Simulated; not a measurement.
Cs2ThCl6

Level of theory: DFT, r²SCAN, scalar-relativistic, no spin polarisation; plane waves to 500 eV with PAW datasets, 4×4×4 k-mesh, Gaussian smearing of 0.05 eV. The datasets are the program's generated set soft_2.

```
Cs Th Cl
1.0
     7.64491    0.00000    0.00000
    -3.82245    6.62068    0.00000
     0.00000    0.00000    6.09693
Cs Th Cl
2 1 6
Direct
  0.33333 0.66667 0.73270
  0.66667 0.33333 0.26730
  0.00000 0.00000 0.00000
  0.16990 0.83010 0.24150
  0.16990 0.33980 0.24150
  0.66020 0.83010 0.24150
  0.83010 0.16990 0.75850
  0.33980 0.16990 0.75850
  0.83010 0.66020 0.75850
```

The chain of runs began from a cell as deposited in COD, expanded in volume.

Elastic constants come from the stress of slightly strained cells with relaxed atoms, in GPa, Voigt order xx, yy, zz, yz, xz, xy in the Cartesian frame of the vectors above.

Give the elastic tensor.

```
25.7  9.5  8.2  0.5  0.0  0.0
 9.5 25.7  8.2 -0.5  0.0  0.0
 8.2  8.2 21.3  0.0  0.0  0.0
 0.5 -0.5  0.0  5.8  0.0  0.0
 0.0  0.0  0.0  0.0  5.8  0.5
 0.0  0.0  0.0  0.0  0.5  8.1
```

Is the crystal mechanically stable, and what are its polycrystalline moduli?

Stable against homogeneous strain: the smallest eigenvalue of the tensor is 5.7 GPa. Hill averages: K = 13.8 GPa, G = 7.0 GPa, E = 17.9 GPa, ν = 0.28.

The equation of state, an independent route, gives B0 = 13.7 GPa; its match is the Reuss value, 13.7 GPa, which holds for uniform pressure.

These numbers lack spin–orbit coupling.

Wall time of the runs with 9 atoms in the input, where recorded: r2SCAN fixed-volume relaxation (5 runs), 14 to 17 s each; r2SCAN single point, 20 s; r2SCAN elastic-constant run, 3.3 min. They ran on 8 threads (processor not recorded). This isn't a like-for-like benchmark. The program was a development build.
